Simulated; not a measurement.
**Ir: the effect of functional**

Crystal: Ir.

```xyz
1
Lattice="0.0000 1.9156 1.9156 1.9156 0.0000 1.9156 1.9156 1.9156 0.0000" Properties=species:S:1:pos:R:3 pbc="T T T"
Ir    0.0000    0.0000    0.0000
```

Alike in all runs:

* Program: an electronic-structure code
* Task: band structure
* Potentials or basis: all-electron LAPW, scalar-relativistic
* Cutoff: 284 eV (chosen from the basis error)
* Basis error allowed: 0.001 eV/atom
* k mesh: 12 × 12 × 12
* Occupations: fermi-dirac, width 0.05 eV
* Spin: no spin polarisation

```csv
functional,pressure (GPa)
PBEsol,?
LDA,-6.6
r2SCAN,3.7
PBE,11.1
```

Question: What does the run with functional PBEsol give?

Answer: Pressure -0.7 GPa.

Cost: 4 timed runs behind this needed 10 to 14 s of wall time each, on one thread of Arm Neoverse V1. The hosts were shared, and the program was a development build.
